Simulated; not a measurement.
Runs of the program on ZrC. The structure is cubic, space group Fm-3m (No. 225). Conventional cell: a = 4.730 Å, b = 4.730 Å, c = 4.730 Å, α = 90.00°, β = 90.00°, γ = 90.00°. Zr (site symmetry m-3m) is surrounded by 6 C at 2.37 Å. C (site symmetry m-3m) has 6 Zr at 2.37 Å as nearest neighbours.

```csv
task,level,cell,k mesh,cutoff (eV),pressure (GPa),relaxed volume (Å³/atom)
relaxation of cell and atoms,BLYP+D4,relaxed,10 × 10 × 10,-,0.0,13.10
band structure,r2SCAN,as given,10 × 10 × 10,254,-2.6,-
elastic constants,PBEsol,as given,7 × 7 × 7,268,(a),-
relaxation of cell and atoms,PBEsol,relaxed,10 × 10 × 10,-,0.0,12.73
relaxation of cell and atoms,revPBE+D3(BJ),relaxed,10 × 10 × 10,-,0.0,(b)
```

Alike in all rows: potentials or basis all-electron LAPW, scalar-relativistic; no spin polarisation; smearing fermi-dirac 0.05 eV; basis error allowed 0.001 eV/atom.

Q: Fill in the values left out.

A: (a) -8.5; (b) 12.63.

Caveats: the k mesh is thin for a metal, which can move the energy by tens of meV per atom (some runs); a metal's response needs a denser mesh (some runs); the cell is more than 3 GPa from zero pressure, which shifts response properties (some runs); elastic constants of metals need much finer meshes, so these are rough (some runs).

Runs at the PBE level aren't shown here.

Wall time of the runs with 2 atoms in the input: r2SCAN band structure, 3.8 s; BLYP+D4 cell relaxation, 6 s; PBEsol cell relaxation, 7.1 s; PBEsol elastic-constant run, 10 s; revPBE+D3(BJ) cell relaxation, 22 s. They ran on one thread of AMD EPYC 9R45 (Zen 5) or Arm Neoverse V2. This isn't a like-for-like benchmark. The hosts were shared, and the program was a development build.
